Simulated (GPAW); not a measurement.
The system is BaC2.

```
CELL_PARAMETERS angstrom
2.61882 1.51197 2.48595
-2.61882 1.51197 2.48595
0.00000 -3.02395 2.48595
ATOMIC_POSITIONS crystal
Ba 0.00000 0.00000 0.00000
C 0.41506 0.41506 0.41506
C 0.58494 0.58494 0.58494
```

The cell comes from a database or a generator and needn't be the stable form of this composition.

Base run:

| Item | Value |
| --- | --- |
| Program | GPAW 26.7.0 |
| Functional | PBEsol |
| Potentials or basis | PAW data sets generated in the run's folder for this functional |
| Cutoff | 800 eV |
| Basis | pw |
| k mesh | 7 × 7 × 7 |
| Occupations | gaussian, width 0.05 eV |
| Spin | no spin polarisation |

Its results: band gap on the k mesh 1.34 eV, indirect (least direct gap 2.18 eV); pressure -2.7 GPa; largest force 0.096 eV/Å.

Task: The run is repeated on the same cell with these changes: functional from PBEsol to LDA; potentials or basis from PAW data sets generated in the run's folder for this functional to the program's PAW data sets (release 1.2.1) made for this functional. What comes out?

Result: Band gap on the k mesh 1.30 eV, indirect (least direct gap 2.14 eV); pressure -5.0 GPa; largest force 0.409 eV/Å.

Caveats: spin-orbit coupling is left out, which moves the levels of the heavy elements; an odd mesh through Γ misses points on the zone boundary, where band edges often lie.

Not every run made on this cell is shown here.

Wall time of the runs with 3 atoms in the input: LDA single point, 40 s; PBEsol single point, 46 s. They ran on one thread of Arm Neoverse V1. Each time covers all that its run computed. The hosts were shared with other jobs.
